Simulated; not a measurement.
# How far is PAW off for FeSi2?

```
CELL_PARAMETERS angstrom
2.68400 0.00000 0.00000
0.00000 2.68400 0.00000
0.00000 0.00000 5.28184
ATOMIC_POSITIONS crystal
Fe 0.00000 0.00000 0.00000
Si 0.50000 0.50000 0.27000
Si 0.50000 0.50000 0.73000
```

Atom numbers follow the list: Fe1, Si2, Si3.

Conventional cell: a = 2.684 Å, b = 2.684 Å, c = 5.282 Å, α = 90.00°, β = 90.00°, γ = 90.00°. Fe (atom 1) is surrounded by 8 Si at 2.37 Å and 4 Fe at 2.68 Å. Si (atom 2) has 4 Fe at 2.37 Å and 5 Si at 2.43 to 2.68 Å as nearest neighbours.

The cell is COD entry 9016134, as deposited and not checked against the literature; nothing was relaxed. It differs from other determinations. The listed cell was then made from it by scaling, straining or moving an atom.

Levels of theory: DFT, PBEsol, PAW with the program's default frozen-core files, scalar-relativistic; DFT, PBEsol, all-electron PAW with datasets made for the crystal, scalar-relativistic; DFT, PBEsol, all-electron LAPW, scalar-relativistic.

For PAW: a Γ-centred 14×14×7 k mesh, Fermi–Dirac smearing of 0.08 eV, cutoff 420 eV, spin-polarised from start moments Fe1 3 μB (the moments died away, and the run ended non-magnetic); the PAW files were made with PBE, and the program remakes their frozen cores for this functional. The crystal-made all-electron datasets (AE datasets) take a cutoff of 360 eV at this cell. LAPW targets a basis error of 0.5 meV/atom. The runs share mesh, smearing and spin set-up. Plane-wave (PAW) pressures include the program's estimate of the Pulay term.

Stress and pressure are positive in compression.

```json
{"quantity": "pressure (GPa)", "PAW": "-7.39", "AE datasets": "-7.36", "LAPW": "-7.36"}
{"quantity": "stress xx (GPa)", "PAW": "-3.63", "AE datasets": "-3.60", "LAPW": "-3.60"}
{"quantity": "stress zz (GPa)", "PAW": "-14.90", "AE datasets": "-14.90", "LAPW": "-14.90"}
{"quantity": "force on Si2, z (eV/Å)", "PAW": "0.203", "AE datasets": "0.205", "LAPW": "0.204"}
```

Cost: 3 timed runs behind this (inputs of 3 atoms) took 11 to 64 s of wall time each, on one thread of Intel Xeon 6975P-C (Granite Rapids). Launch command: `dft run input.yaml --threads 1 --pin off --max-ram 6144MiB --backend cpu --events-out ev --progress --plain --runs-dir out`. The hosts were shared, so the times are rough. The program was a development build.
